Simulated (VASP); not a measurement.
Wanted: the native input for a VASP 6.6.1 run.

```
Task                   : single point
Functional             : PBE
Potentials or basis    : VASP PAW PBE potentials, release 64 (Zr_sv, S)
Cutoff                 : 520 eV
k mesh                 : 14 × 14 × 14
Occupations            : gaussian, width 0.1 eV
Spin                   : no spin polarisation
Dipole correction      : no
Further INCAR settings : ALGO = Normal; EDIFF = 1e-06; NBANDS = 16
```

The structure of ZrS lies in POSCAR:

```
ZrS
1.0
    0.0000000000      2.6142601011      2.6142601011
    2.6142601011      0.0000000000      2.6142601011
    2.6142601011      2.6142601011      0.0000000000
Zr S
1 1
Direct
    0.0000000000      0.0000000000      0.0000000000
    0.5000000000      0.5000000000      0.5000000000
```

One way to write it, as run:

INCAR

```
PREC     = Accurate       # precision mode
ENCUT    = 520            # plane-wave cutoff, eV
EDIFF    = 1E-6           # SCF threshold, eV
ISMEAR   = 0              # smearing method
SIGMA    = 0.1            # smearing width, eV
LREAL    = False          # projectors in reciprocal space
LASPH    = True           # aspherical terms in the spheres
NELM     = 100            # most SCF steps
ALGO     = Normal         # electronic algorithm
ISIF     = 2              # what is computed and relaxed
LWAVE    = False          # write WAVECAR
LCHARG   = False          # write CHGCAR
GGA      = PE             # functional
NBANDS   = 16             # bands
```

KPOINTS

```
regular mesh
0
Gamma
  14 14 14
```

Potentials or basis: VASP PAW PBE potentials, release 64 (Zr_sv, S).

Run with:

```sh
$ cat potpaw_PBE.64/Zr_sv/POTCAR potpaw_PBE.64/S/POTCAR > POTCAR
$ mpirun -np 1 vasp_std > vasp.out
```

Results of the run:

| Item | Value |
| --- | --- |
| Pressure | 0.0 GPa |
| Band gap on the k mesh | none (metal or under the smearing width) |

Run time: 44 s on 1 thread of Intel(R) Xeon(R) Platinum 8488C (Sapphire Rapids), on a shared host, peak memory 0.19 GiB.
